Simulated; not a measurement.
# How far is PAW off for CuI?

```xyz
4
Lattice="4.2238 0.0000 0.0000 -2.1119 3.6579 0.0000 0.0000 0.0000 7.0900" Properties=species:S:1:pos:R:3 pbc="T T T"
Cu    0.0000    2.4386    0.0000
Cu    2.1119    1.2193    3.5450
I     0.0000    2.4386    2.7296
I     2.1119    1.2193    6.2747
```

Atom numbers follow the list: Cu1, Cu2, I3, I4.

The cell is COD entry 9008867, as deposited and not checked against the literature; nothing was relaxed. The listed cell was then made from it by scaling, straining or moving an atom.

Spin–orbit coupling is left out, though it moves levels of the heavy atoms by tenths of an eV or more.

All numbers are computed: DFT, PBE, PAW with the program's default frozen-core files, scalar-relativistic; DFT, PBE, all-electron LAPW, scalar-relativistic.

For PAW: a Γ-centred 11×11×6 k mesh, Fermi–Dirac smearing of 0.03 eV, cutoff 420 eV, no spin polarisation. LAPW targets a basis error of 1 meV/atom. The runs share mesh, smearing and spin set-up. Plane-wave (PAW) pressures include the program's estimate of the Pulay term.

Stress and pressure are positive in compression.

The change that made this cell: equal xx and yy strain of -2 %.

PAW results:

| quantity | PAW |
| --- | --- |
| pressure (GPa) | 1.39 |
| stress xx (GPa) | 2.26 |
| stress zz (GPa) | -0.36 |
| force on Cu1, z (eV/Å) | 0.245 |
| force on I3, z (eV/Å) | -0.245 |
| band gap (eV) | 1.195 |

**Question.** What does full-potential LAPW give for the same quantities?

**Answer.** 
| quantity | LAPW |
| --- | --- |
| pressure (GPa) | 1.40 |
| stress xx (GPa) | 2.27 |
| stress zz (GPa) | -0.34 |
| force on Cu1, z (eV/Å) | 0.245 |
| force on I3, z (eV/Å) | -0.245 |
| band gap (eV) | 1.195 |

Timing: of two timed runs behind this (inputs of 4 atoms), the shorter needed 32 s of wall time and the longer 4.5 min, on one thread of Arm Neoverse V1. Launch command: `dft run input.yaml --threads 1 --pin off --max-ram 4096MiB --backend cpu --events-out ev --progress --plain --runs-dir out`. The hosts were shared, so the times are rough. The program was a development build.
